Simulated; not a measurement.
Crystal: BaF2.

```
Ba F
1.0
     4.45539    0.00000    0.00000
    -2.22770    3.85848    0.00000
     0.00000    0.00000    6.21667
Ba F
2 4
Direct
  0.66667 0.33333 0.75000
  0.33333 0.66667 0.25000
  0.33333 0.66667 0.75000
  0.66667 0.33333 0.25000
  0.00000 0.00000 0.00000
  0.00000 0.00000 0.50000
```

The cell comes from a database or a generator and needn't be the stable form of this composition.

Base run:

* Program: an electronic-structure code
* Functional: LDA
* Potentials or basis: built-in PAW
* Cutoff: 420 eV
* Density cutoff: 1680 eV
* k mesh: 6 × 6 × 4
* Occupations: fixed
* Spin: no spin polarisation

Its results: band gap on the k mesh 5.69 eV, direct.

**Question.** After a change of settings the same cell gave: band gap on the k mesh 7.99 eV, direct. Which change was it?
A. functional from LDA to HSE06; level from lda to hse06
B. k mesh from 6 × 6 × 4 to 7 × 7 × 5; occupations from fixed to fermi-dirac, width 0.05 eV; potential files from those of the base run to others of the same set
C. functional from LDA to r2SCAN; cutoff from 420 eV to 500 eV; density cutoff from 1680 eV to 2000 eV; level from lda to r2scan
D. functional from LDA to PBE0; level from lda to pbe0

**Answer.** A.

Caveats: spin-orbit coupling is left out, which moves the levels of the heavy elements.

Not every run made on this cell is shown here.

Time and hardware: 5 timed runs behind this (inputs of 6 atoms) needed 1.9 to 63 s of wall time each (median 29 s), on 1 to 2 threads of AMD EPYC 7R13 (Zen 3) or Intel Xeon at 2.3 GHz, plus one NVIDIA H100 GPU for 2 of the runs. The hosts were shared with other jobs. The program was a development build.
